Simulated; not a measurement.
The crystal of Al4C3 (R-3m), relaxed at this level, has 11.46 Å³/atom and a gap on the mesh of 1.70 eV:

```cif
data_structure
_symmetry_space_group_name_H-M 'R-3m:H'
_symmetry_Int_Tables_number 166
_cell_length_a 3.3372
_cell_length_b 3.3372
_cell_length_c 24.9458
_cell_angle_alpha 90.000
_cell_angle_beta 90.000
_cell_angle_gamma 120.000
_cell_volume 240.59
loop_
_atom_site_label
_atom_site_type_symbol
_atom_site_symmetry_multiplicity
_atom_site_Wyckoff_symbol
_atom_site_fract_x
_atom_site_fract_y
_atom_site_fract_z
_atom_site_occupancy
Al1 Al 6 c 0.33333 0.66667 0.79679 1
Al2 Al 6 c 0.33333 0.66667 0.96015 1
C1 C 6 c 0.33333 0.66667 0.88341 1
C2 C 3 a 0.00000 0.00000 0.00000 1
```

Cells of 14 atoms of this composition were thrown in at random at the volumes given and pushed apart as soft spheres, like charges further apart, which can already order a small cell. Each cell was relaxed without symmetry on coarser meshes and computed once more; the crystal stands on its own mesh of 12×12×12. Computed with DFT r2SCAN, scalar-relativistic, plane waves, PAW.

Plane waves to 500 eV, a k mesh through Γ of 7×5×7 on the computed 14-atom cell and Gaussian smearing (0.10 eV); no spin polarisation. Other cells take the settings in the table.

Question: Where do the relaxations end?

Answer: One draw a row:

```tsv
start V/V(crystal)	E − E(crystal) (meV/atom)	final V/V(crystal)	gap on mesh (eV)	space group at 0.1 Å	k mesh	P (GPa)	largest force (eV/Å)	relaxation
1.00	631	1.042	0.00	P1	7×5×7	0.0	0.11	whole
1.08	729	1.041	0.00	P1	6×7×6	0.0	0.42	whole
1.08	680	1.117	0.00	n/a	6×6×6	0.3	0.18	stopped early
```

Cost: 6 runs of about 43 core-minutes in all (earlier runs that led there not counted), on Arm Neoverse V2 (shared hosts).